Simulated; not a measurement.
The system is SiO2.

```
CELL_PARAMETERS angstrom
4.91656 0.00000 0.00000
-2.45828 4.25786 0.00000
0.00000 0.00000 5.43163
ATOMIC_POSITIONS crystal
Si 0.46880 0.00000 0.66667
Si 0.53120 0.53120 0.00000
Si 0.00000 0.46880 0.33333
O 0.73144 0.14454 0.45218
O 0.85546 0.58690 0.11885
O 0.41310 0.26856 0.78551
O 0.26856 0.41310 0.21449
O 0.58690 0.85546 0.88115
O 0.14454 0.73144 0.54782
```

The cell comes from a database or a generator and needn't be the stable form of this composition.

Base run:

| Quantity | Value |
| --- | --- |
| Program | unnamed code |
| Functional | PBE |
| Potentials or basis | PseudoDojo stringent (PBE files) |
| Cutoff | 1252 eV |
| Density cutoff | 5007 eV |
| k mesh | 6 × 6 × 5 |
| Occupations | fermi-dirac, width 0.05 eV |
| Spin | no spin polarisation |

Its results: band gap on the k mesh 5.98 eV, indirect (least direct gap 6.28 eV); pressure 5.3 GPa; largest force 0.257 eV/Å.

Q: After a change of settings the same cell gave: band gap on the k mesh 5.93 eV, indirect (least direct gap 6.24 eV); pressure 3.7 GPa; largest force 0.142 eV/Å. Which change was it?
A. potentials or basis from PseudoDojo stringent (PBE files) to NC; cutoff from 1252 eV to 1240 eV; density cutoff from 5007 eV to 4960 eV
B. potentials or basis from PseudoDojo stringent (PBE files) to PseudoDojo standard (PBE files); cutoff from 1252 eV to 1143 eV; density cutoff from 5007 eV to 4572 eV
C. potentials or basis from PseudoDojo stringent (PBE files) to JTH PAW; cutoff from 1252 eV to 1380 eV; density cutoff from 5007 eV to 8280 eV
D. potentials or basis from PseudoDojo stringent (PBE files) to SPMS NC; cutoff from 1252 eV to 1034 eV; density cutoff from 5007 eV to 4136 eV

A: C.

Caveats: odd divisions of the mesh miss points on the zone boundary, where band edges often lie, so the gap on the mesh can be too wide (some runs).

Not every run made on this cell is shown here.

Wall times with 9 atoms in the input: PBE single point (5 runs), 7.1 to 11 s each; PBE band structure (2 runs), 42 to 53 s each. They ran on 4 threads of Arm Neoverse V2. Launch command: `dft run input.yaml --threads 4 --pin off --max-ram 11264MiB --backend cpu --events-out ev --progress --plain --runs-dir out`. The times give a sense of scale, and aren't a controlled comparison. The hosts were shared, and the program was a development build.
